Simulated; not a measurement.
**ScAgSn: single run**

input.yaml:

```yaml
crystal:
  lattice:
    - [3.510008, 6.07951, 0.0]
    - [-3.510008, 6.07951, 0.0]
    - [0.0, 0.0, 4.301024]
  atoms:
    - { symbol: Sc, position: [0.5618, 0.4382, 0.5] }
    - { symbol: Sc, position: [0.4382, 0.0, 0.5] }
    - { symbol: Sc, position: [0.0, 0.5618, 0.5] }
    - { symbol: Ag, position: [0.2434, 0.7566, 0.0] }
    - { symbol: Ag, position: [0.7566, 0.0, 0.0] }
    - { symbol: Ag, position: [0.0, 0.2434, 0.0] }
    - { symbol: Sn, position: [0.6667, 0.6666, 0.0] }
    - { symbol: Sn, position: [0.3333, 0.3334, 0.0] }
    - { symbol: Sn, position: [0.0, 0.0, 0.5] }
  symmetry: { tolerance: 0.0003 }
kpoints:
  mp_grid: { grid: [3, 3, 4], shift: [0, 0, 0] }
magnetization:
  spin_polarized: false
scf:
  occupations: { method: fermi_dirac }
  max_iter: 100
hamiltonian:
  pseudopotentials: { kind: paw }
  xc: pbe
basis:
  ecutwfc: 420
  ecutrho_ratio: 1
output:
  forces: true
  stress: true
  eigenvalues: true
```

The command:

```bash
dft run input.yaml --threads 1 --pin off --max-ram 2560MiB --backend cpu --events-out ev --progress --plain --runs-dir out
```

Origin of the cell: a database entry, scaled a little.

The smearing width isn't typed, so it takes its default of 0.1 eV.

Output (shortened):

```
Warning: the atoms were moved onto the symmetric positions of the space group found under crystal.symmetry.tolerance 3.0e-4 (fractional; no operation is sought that the atoms, as they stand i […]
Warning: basis.ecutrho_ratio = 1 (ecutrho = 420 eV) is below the records' recommended 1680 eV
settings of this run that can trade accuracy for cost: basis.ecutrho_ratio < 4. Do not mix this run's numbers with those of runs without the same settings; the input reference describes each key
Pseudopotentials: kind: paw
Pseudopotential: Sc, paw, valence charge 11, recommended cutoff 420 eV (normal), Sc.paw
Pseudopotential: Ag, paw, valence charge 19, recommended cutoff 420 eV (normal), Ag.paw
Pseudopotential: Sn, paw, valence charge 14, recommended cutoff 420 eV (normal), Sn.paw
Functional definition: PBE
  exchange = pbe_x(kappa = kappa, mu = beta*pi^2/3)
  correlation = pbe_c(beta = beta)
Crystal: 9 atoms, lattice volume = 183.560 Å³
Basis set: ecut = 420 eV, 3621 PW (Γ), exchange–correlation on 72×72×48 points (8 copies of the dense FFT grid, shifted against one another)
[… 10 lines left out …]
Initial density: superposition of atomic densities (neutral atoms: chi_scale 0, normalization atom), corrected by the library's trained network
Functional: x = pbe(κ = 0.804, μ = 0.219515), c = pbe(β = 0.066725)
SCF iter   1: F=—  HF=-47256.072658 eV  Δρ=2.16e-3  dr2=1.24e-2
SCF iter   2: F=—  HF=-47256.074570 eV  Δρ=1.26e-3  dr2=5.90e-3
SCF iter   3: F=—  HF=-47256.074694 eV  Δρ=3.11e-4  dr2=6.62e-4
SCF iter   4: F=—  HF=-47256.074580 eV  Δρ=1.32e-4  dr2=3.60e-5
SCF iter   5: F=—  HF=-47256.073178 eV  Δρ=5.03e-5  dr2=3.59e-6
SCF iter   6: F=—  HF=-47256.073180 eV  Δρ=1.01e-5  dr2=3.44e-7
SCF iter   7: F=-47256.073180 eV  HF=-47256.073180 eV  Δρ=3.98e-6  dr2=5.27e-8
SCF 1 converged in 7 iterations: F = -47256.073180 eV  dr2 = 5.27e-8
SCF converged after 7 iterations
Free energy (F): -47256.073180 eV
Harris-Foulkes:  -47256.073180 eV  (|F-HF|=2.28e-8)
Internal energy: -47255.987606 eV  (E = F + TS)
E sigma→0 (E₀):  -47256.030393 eV
Entropy (-TS):   -0.085574 eV (-9.508 meV/atom)
[… 22 lines left out …]
  atom   6  Ag    -0.087224     0.151077     0.000000
  atom   7  Sn    -0.000000     0.000000     0.000000
  atom   8  Sn     0.000000     0.000000     0.000000
  atom   9  Sn    -0.000000    -0.000000     0.000000
  max |Σ_I F_I| component: 5.78e-17 eV/Å
--- Stress (GPa, compression-positive) ---
        7.619740       0.000000       0.000000
        0.000000       7.619740       0.000000
        0.000000       0.000000       7.304810
  P = ⅓ Tr σ = 7.5148 GPa (75.148 kbar)
settings of this run that can trade accuracy for cost: basis.ecutrho_ratio < 4. Do not mix this run's numbers with those of runs without the same settings; the input reference describes each key
```

**Question.** What is wrong with this input?

**Answer.** It holds a density cutoff below four times the waves': `basis.ecutrho_ratio` typed as 1. The run converged. Its numbers aren't properties of the system.

The run took 6.3 s on 1 thread of Intel(R) Xeon(R) 6975P-C (Granite Rapids), with other jobs on the host, peak memory 0.5 GiB, from the program's own first density.
